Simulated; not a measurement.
Ga2S3 at several levels of theory

One geometry, relaxed with PBE, and single points on it; plane waves with PAW potentials, scalar-relativistic unless the row names spin-orbit coupling. No spin polarisation. Meshes are on the primitive cell of 10 atoms. Gaps are the least over mesh and band path; pressure is positive in compression. Smearing is Gaussian, 0.02 eV.

```
Ga S
1.0
     5.71838   -3.27475    0.02856
     5.71838    3.27475    0.02856
    -3.71092    0.00000    6.08336
Ga S
4 6
Direct
  0.63899 0.44347 0.12669
  0.44347 0.63899 0.62669
  0.26552 0.13591 0.11649
  0.13591 0.26552 0.61649
  0.90834 0.09175 0.97945
  0.09175 0.90834 0.47945
  0.42388 0.25181 0.49994
  0.25181 0.42388 0.99994
  0.58058 0.75833 0.01025
  0.75833 0.58058 0.51025
```

```tsv
level	cutoff (eV)	k mesh	gap (eV)	pressure (GPa)	rough cost with bands (core-min)
PBE	420	6×6×6	1.67	0.0	10
```

Question: What do r2SCAN, LDA give on the same cell?

Answer:
```json
{"level": "r2SCAN", "cutoff (eV)": "500", "k mesh": "6×6×6", "gap (eV)": "2.14", "pressure (GPa)": "-2.4", "rough cost with bands (core-min)": "15"}
{"level": "LDA", "cutoff (eV)": "420", "k mesh": "6×6×6", "gap (eV)": "1.45", "pressure (GPa)": "-4.6", "rough cost with bands (core-min)": "10"}
```

Hardware used for the timed runs behind this: 2 threads of Arm Neoverse V2. The hosts were shared with other jobs. The program was a development build.
